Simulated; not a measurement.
Geometry optimisation: input, command and trajectory.

```yaml
crystal:
  lattice:
    - [3.969, 0.0, 0.0]
    - [0.0, 3.969, 0.0]
    - [0.0, 0.0, 3.969]
  atoms:
    - { symbol: Sc, position: [0.0, 0.0, 0.0] }
    - { symbol: Pd, position: [0.0, 0.5, 0.5] }
    - { symbol: Pd, position: [0.5, 0.0, 0.5] }
    - { symbol: Pd, position: [0.5, 0.5, 0.0] }
basis:
  ecutwfc: 500
kpoints:
  mp_grid: { grid: [10, 10, 10] }
hamiltonian:
  xc: r2scan
scf:
  occupations: { method: gaussian, width: 0.1 }
output:
  forces: true
  stress: true
  eigenvalues: true
  write_density: true
  write_potential: true
  elf: true
  volumetric_format: npy
relax:
  adjacent_minimum: "off"
  f_tol: 0.005
  max_steps: 80
  cell: { stress_tol: 0.05 }
```

```bash
dft run input.yaml --threads 1 --pin off --max-ram 2560MiB --backend cpu --events-out ev --progress --plain --runs-dir out
```

The calculation used DFT r2SCAN, scalar-relativistic, plane waves, PAW.

Of 4 frames 4 are shown, positions in Å and forces in eV/Å; the SCF threshold varies from step to step. Steps run on the plane waves of an earlier cell, with a Pulay correction in the pressure. The basis is chosen afresh for the last frame, the zero of the energies, and at times for earlier ones too; energy and pressure step there, also at an unchanged geometry. The mark taken_back stands on steps that the optimiser undid.

```xyz
4
Lattice="3.9690 0.0000 0.0000 0.0000 3.9690 0.0000 0.0000 0.0000 3.9690" Properties=species:S:1:pos:R:3:forces:R:3 pbc="T T T" step=1 free_energy_over_end_meV_per_atom=0.13 pressure_GPa=0.62
Sc    0.0000    0.0000    0.0000    0.0000    0.0000    0.0000
Pd    0.0000    1.9845    1.9845    0.0000    0.0000    0.0000
Pd    1.9845    0.0000    1.9845    0.0000    0.0000    0.0000
Pd    1.9845    1.9845    0.0000    0.0000    0.0000    0.0000
4
Lattice="3.9793 0.0000 0.0000 0.0000 3.9793 0.0000 0.0000 0.0000 3.9793" Properties=species:S:1:pos:R:3:forces:R:3 pbc="T T T" step=2 free_energy_over_end_meV_per_atom=0.32 pressure_GPa=-0.63 taken_back
Sc    0.0000    0.0000    0.0000    0.0000    0.0000    0.0000
Pd    0.0000    1.9897    1.9897    0.0000    0.0000    0.0000
Pd    1.9897    0.0000    1.9897    0.0000    0.0000    0.0000
Pd    1.9897    1.9897    0.0000    0.0000    0.0000    0.0000
4
Lattice="3.9741 0.0000 0.0000 0.0000 3.9741 0.0000 0.0000 0.0000 3.9741" Properties=species:S:1:pos:R:3:forces:R:3 pbc="T T T" step=3 free_energy_over_end_meV_per_atom=0.10 pressure_GPa=0.00
Sc    0.0000    0.0000    0.0000    0.0000    0.0000    0.0000
Pd    0.0000    1.9871    1.9871    0.0000    0.0000    0.0000
Pd    1.9871    0.0000    1.9871    0.0000    0.0000    0.0000
Pd    1.9871    1.9871    0.0000    0.0000    0.0000    0.0000
4
Lattice="3.9741 0.0000 0.0000 0.0000 3.9741 0.0000 0.0000 0.0000 3.9741" Properties=species:S:1:pos:R:3:forces:R:3 pbc="T T T" step=4 free_energy_over_end_meV_per_atom=0.00 pressure_GPa=0.00
Sc    0.0000    0.0000    0.0000    0.0000    0.0000    0.0000
Pd    0.0000    1.9871    1.9871    0.0000    0.0000    0.0000
Pd    1.9871    0.0000    1.9871    0.0000    0.0000    0.0000
Pd    1.9871    1.9871    0.0000    0.0000    0.0000    0.0000
```

Time: 61 s on 1 thread of Arm Neoverse V2 (shared host), peak memory 0.54 GiB.